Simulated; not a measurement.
Here is an unrelaxed guess for TiGe2.

```
Ti Ge
1.0
     2.08605   -2.56463    0.00000
     2.08605    2.56463    0.00000
     0.00000    0.00000    4.88499
Ti Ge
1 2
Cartesian
  2.0860 0.0000 2.4425
  0.0000 0.0000 1.3747
  0.0000 0.0000 3.5103
```

These are results of DFT PBE, scalar-relativistic, plane waves, PAW, not measurements. Plane waves to 420 eV, a k mesh through Γ of 6×6×4 on the computed 3-atom cell and Gaussian smearing (0.10 eV); no spin polarisation.

Formation energies are uncorrected and refer to the elements' standard structures at the same level.

Question: What does a single point on this coarse mesh give?

Answer: The pressure is 31.3 GPa (the mean over three directions, positive in compression), the largest force is 7.05 eV/Å, and the energy is +0.62 eV/atom against the elements. The shortest distance is 2.14 Å.

Question: How much does it gain on relaxing, and where does it end?

Answer: Relaxing gains about 0.93 eV/atom (the start's value is from the coarse mesh, so the gain is rough) in 17 ionic steps and ends at −0.32 eV/atom on the finer mesh. The symmetry goes from Cmmm (No. 65) to P4/mmm (No. 123). The volume per atom shrinks by 0.8 %, from 17.4 to 17.3 Å³. The shortest distance goes from 2.14 Å (Ge–Ge) to 2.51 Å (Ge–Ge). Conventional cell: a = 2.899 Å, c = 6.170 Å. Ti is surrounded by 8 Ge at 2.75 Å and 4 Ti at 2.90 Å; around Ge lie 1 Ge at 2.51 Å, 4 Ti at 2.75 Å and 4 Ge at 2.90 Å.

The last run used a 16×16×8 mesh (in the run's order of axes) for its 3-atom cell and Gaussian smearing of 0.10 eV. The relaxation can't lower the symmetry of the start. Symmetry constrained the relaxation, so the result can be a saddle point. Another cell of TiGe2 relaxed alike, in Fddd (a cell as deposited in COD), lies 109 meV/atom lower, so this cell isn't the stable form at this level.

Wall time of the runs, where recorded: PBE single point (2 runs, 3 atoms), 2.5 to 7.4 s each; PBE cell relaxation (3 runs, 3 to 6 atoms), 38 s to 4.8 min each. They ran on one thread of Arm Neoverse V2. Launch command: `dft run input.yaml --threads 1 --pin off --max-ram 2560MiB --backend cpu --events-out ev --progress --plain --runs-dir out`. The times give a sense of scale, and aren't a controlled comparison. The hosts were shared with other jobs. The program was a development build.
